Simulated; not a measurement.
H2O on a (100) slab of GaN (P6_3mc (No. 186)), 6 planes, outer planes GaN (top) and GaN (bottom), its top face closed with Cl (H on the anions), its bottom face closed with H, 1 a cell of 33.3 Å², relaxed and still whole (its atoms last):

```yaml
crystal:
  lattice:
    - [6.39313, 0.00000, 0.00000]
    - [0.00000, 5.20857, 0.00000]
    - [0.00000, 0.00000, 27.98099]
  atoms:
    - { symbol: Ga, position: [0.50000, 0.00081, 0.33822] }
    - { symbol: Ga, position: [0.00000, 0.00081, 0.33822] }
    - { symbol: N, position: [0.50000, 0.62419, 0.33822] }
    - { symbol: N, position: [0.00000, 0.62419, 0.33822] }
    - { symbol: Ga, position: [0.75000, 0.50081, 0.37120] }
    - { symbol: Ga, position: [0.25000, 0.50081, 0.37120] }
    - { symbol: N, position: [0.75000, 0.12419, 0.37120] }
    - { symbol: N, position: [0.25000, 0.12419, 0.37120] }
    - { symbol: Ga, position: [0.75000, 0.00081, 0.43716] }
    - { symbol: Ga, position: [0.25000, 0.00081, 0.43716] }
    - { symbol: N, position: [0.75000, 0.62419, 0.43716] }
    - { symbol: N, position: [0.25000, 0.62419, 0.43716] }
    - { symbol: Ga, position: [0.00003, 0.49945, 0.47037] }
    - { symbol: Ga, position: [0.49992, 0.49874, 0.47039] }
    - { symbol: N, position: [0.99999, 0.12345, 0.47049] }
    - { symbol: N, position: [0.49998, 0.12252, 0.47087] }
    - { symbol: Ga, position: [0.99907, 0.99906, 0.53617] }
    - { symbol: Ga, position: [0.50041, 0.99705, 0.53678] }
    - { symbol: N, position: [0.00003, 0.62493, 0.53630] }
    - { symbol: N, position: [0.49946, 0.62341, 0.53626] }
    - { symbol: Ga, position: [0.24936, 0.50360, 0.56953] }
    - { symbol: Ga, position: [0.74997, 0.50355, 0.57001] }
    - { symbol: N, position: [0.24968, 0.12958, 0.56724] }
    - { symbol: N, position: [0.74979, 0.12994, 0.56733] }
    - { symbol: H, position: [0.49999, 0.09680, 0.28468] }
    - { symbol: H, position: [0.00001, 0.09679, 0.28468] }
    - { symbol: H, position: [0.50002, 0.55713, 0.30382] }
    - { symbol: H, position: [0.99997, 0.55714, 0.30381] }
    - { symbol: Cl, position: [0.25927, 0.62250, 0.64518] }
    - { symbol: Cl, position: [0.74610, 0.63509, 0.64351] }
    - { symbol: H, position: [0.23810, 0.06985, 0.60229] }
    - { symbol: H, position: [0.76040, 0.06967, 0.60245] }
    - { symbol: O, position: [0.98727, 0.12715, 0.66007] }
    - { symbol: H, position: [0.05730, 0.27809, 0.67298] }
    - { symbol: H, position: [0.05323, 0.97739, 0.67420] }
```

Method: DFT PBE+D3(BJ), scalar-relativistic, plane waves, PAW. Settings: cutoff 420 eV, Γ-centred mesh 3×3×1 on the computed 35-atom cell, Gaussian smearing of 0.05 eV; no spin polarisation. A dipole correction removes the field between periodic images along c.

It binds with 0.38 eV a molecule against the clean slab and the free molecule (no zero-point or thermal terms); its shortest contact is O–H 2.19 Å. Take first-order desorption with no barrier to adsorption, no reaction on the face and an assumed prefactor of 10^13 s⁻¹.

**Question.** How long does a molecule stay at 300 K?

**Answer.** τ = ν⁻¹·exp(E/k_BT) with k_BT = 0.0259 eV: E/k_BT = 14.7, so τ ≈ 2×10^-7 s. At about one hit a site a second (10⁻⁶ mbar) the coverage is near τ × 1 s⁻¹, so a layer needs roughly 4×10^0 mbar.

**Question.** Where does its peak lie in a desorption experiment heated at 5 K/s?

**Answer.** The peak obeys E/(k_B·T_p²) = (ν/β)·exp(−E/k_BT_p). Solving gives T_p ≈ 147 K (E/k_BT_p = 29.9). An error of 0.1 eV in E moves it by about 39 K, and larger molecules have larger prefactors, which lowers it.

**Question.** Is this physisorption or chemisorption?

**Answer.** The tightest contact, H–Cl 2.34 Å, is 1.76 times the sum of covalent radii, and deformation and lateral interaction add up to +0.08 eV; about 0.04 e cross the plane between them. This is physisorption.

Wall times, where recorded: PBE+D3(BJ) cell relaxation (4 atoms), 4.7 s on 8 threads; PBE+D3(BJ) single point (3 runs, 3 to 35 atoms), 1.7 to 33 s each on 4 threads; PBE+D3(BJ) relaxation (4 runs, 3 to 35 atoms), 33 s to 33 min each on 1 to 4 threads. They ran on various AMD EPYC, Arm Neoverse and Intel Xeon processors (where recorded). Launch command of the longest: `dft run input.yaml --threads 4 --pin off --max-ram 10240MiB --backend cpu --events-out ev --progress --plain --runs-dir out`. The times give a sense of scale, and aren't a controlled comparison. Some hosts were shared, and the program was a development build.
